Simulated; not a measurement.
# Energy ranking of FeNi3 structures

The calculation used an electronic-structure code, DFT PBE, scalar-relativistic, plane waves, PAW. All cells share a 420 eV cutoff and Γ-centred k meshes spaced at most 0.3 Å⁻¹ (0.19 for metals, 2π included).

Temperature and zero-point effects are left out. The comparison covers the computed candidates alone. The k mesh leaves about 4 meV/atom of noise in metals. Magnetic atoms first started from parallel or listed moments, and other orders weren't tried. The functional can misorder magnetic and non-magnetic phases.

```csv
#,started from,space group,atoms,V (Å³/atom),ΔE (meV/atom),gap on mesh (eV),net m per atom / largest site m (μB)
1,database cell,Pm-3m (No. 221),4,11.1,0,0.00,1.20 / 2.91
2,database cell,I4/mmm (No. 139),4,11.1,17,0.00,1.15 / 2.84
3,database cell,Pmmn (No. 59),8,11.1,19,0.00,1.16 / 2.82
4,BiF3 (D0_3) type,Fm-3m (No. 225),4,11.2,114,0.00,1.12 / 2.85
5,A15 type,Pm-3n (No. 223),8,11.4,146,0.00,1.12 / 2.82
```

The lowest structure: Space group Pm-3m (No. 221), cubic, a = 3.544 Å. Fe is coordinated by 12 Ni at 2.51 Å; Ni is coordinated by 4 Fe at 2.51 Å and 8 Ni at 2.51 Å. Its energy against the elements is -0.09 eV/atom. Formation energies are uncorrected and refer to the lowest elemental structures computed at the same level.

```
Fe Ni
1.0
     3.54369    0.00000    0.00000
     0.00000    3.54369    0.00000
     0.00000    0.00000    3.54369
Fe Ni
1 3
Direct
  0.00000 0.00000 0.00000
  0.00000 0.50000 0.50000
  0.50000 0.00000 0.50000
  0.50000 0.50000 0.00000
```

The second: Space group I4/mmm (No. 139), tetragonal, a = 3.541 Å, c = 7.089 Å. Around Fe lie 12 Ni at 2.50–2.51 Å; Ni on Wyckoff site b (1 atom of the primitive cell) has 4 Fe at 2.50 Å and 8 Ni at 2.51 Å; around Ni on Wyckoff site d (2 atoms of the primitive cell) lie 8 Ni at 2.50–2.51 Å and 4 Fe at 2.51 Å.

Run times: 11 of the runs behind this needed 12 s to 11 min of wall time each (median 74 s), on 1 to 4 threads of various Arm Neoverse and Intel Xeon processors (where recorded). Launch command of the longest: `dft run input.yaml --threads 1 --pin off --max-ram 2560MiB --backend cpu --events-out ev --progress --plain --runs-dir out`. Some hosts were shared, and the program was a development build.
